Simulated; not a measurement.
YbSi, 4 atoms in the cell. The typed cell holds 4 atoms: a = 5.774 Å, b = 5.774 Å, c = 3.882 Å, α = 90.00°, β = 90.00°, γ = 133.69°. The cell comes from a database or a generator and needn't be the stable form of this composition. The cell isn't the ideal one: atoms moved at random, drawn with an rms of 0.05 Å.

```yaml
Program: an electronic-structure code
Task: single point
Functional: PBEsol
Potentials_or_basis: all-electron LAPW, scalar-relativistic
Cutoff: 218 eV (chosen from the basis error)
Basis_error_allowed: 0.001 eV/atom
k_mesh: 7 × 7 × 7
Occupations: fermi-dirac, width 0.05 eV
Spin: collinear spin, ferromagnetic start
Starting_moments: "[1.0, 1.0, 0.0, 0.0] μB"
```

Potentials or basis: all-electron LAPW, scalar-relativistic.

Run with:

```bash
$ dft run input.yaml --threads 4 --pin off --max-ram 12288MiB --backend cpu --events-out ev --progress --plain --runs-dir out
```

Hardware: 4 threads of Arm Neoverse V2, with other jobs on the host.

How long does it take, and how much memory?

Wall time 15 min on 4 threads of Arm Neoverse V2, on a shared host, peak memory 2.4 GiB. Counts: scf iterations 58, plane waves 689, k points 172, bands 57.
